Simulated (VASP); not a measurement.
BaO:

```
Ba O
1.0
     3.81863    0.00000    0.00000
    -1.90932    3.30703    0.00000
     0.00000    0.00000    6.65420
Ba O
2 2
Cartesian
  0.0000 2.2047 1.6635
  1.9093 1.1023 4.9906
  0.0000 0.0000 3.3271
  0.0000 0.0000 0.0000
```

The cell comes from a database or a generator and needn't be the stable form of this composition.

```yaml
Program: VASP 6.6.1
Task: relaxation of cell and atoms
Functional: PBEsol
Potentials_or_basis: VASP PAW PBE potentials, release 64 (Ba_sv, O)
Cutoff: 600 eV
k_mesh: 9 × 9 × 4
Occupations: gaussian, width 0.02 eV
Spin: no spin polarisation
```

At the start: pressure -2.1 GPa; volume 21.01 Å³/atom.

Task: How do energy, volume and symmetry change on relaxing?

Result: Over 5 steps the energy falls by 4.2 meV/atom and the volume is 20.39 Å³/atom (-2.9 %); space group P6_3/mmc (No. 194, to 0.05 Å).

The path:
```
step  energy change (eV)  largest force (eV/Å)  pressure (GPa)  volume (Å³)
   1              0.0000                0.0000           -2.10        84.03
   2             -0.0147                0.0000            0.79        80.72
   3             -0.0168                0.0000           -0.01        81.56
   4             -0.0168                0.0000            0.04        81.51
   5             -0.0168                0.0000           -0.02        81.57
```

Final structure:
```
Ba O
1.0
     3.78256    0.00000    0.00000
    -1.89128    3.27579    0.00000
     0.00000    0.00000    6.58306
Ba O
2 2
Direct
  0.33333 0.66667 0.25000
  0.66667 0.33333 0.75000
  0.00000 0.00000 0.50000
  0.00000 0.00000 0.00000
```

Caveat: the PAW data sets were made with another functional, which shifts forces and pressure a little.

Cost: the PBEsol cell relaxation behind this (4 atoms in its input) needed 4.5 min of wall time on one MPI rank of Intel Xeon Platinum 8259CL (Skylake/Cascade Lake). Command: `mpirun -np 1 vasp_std > vasp.out`. The host was shared, so the time is rough.
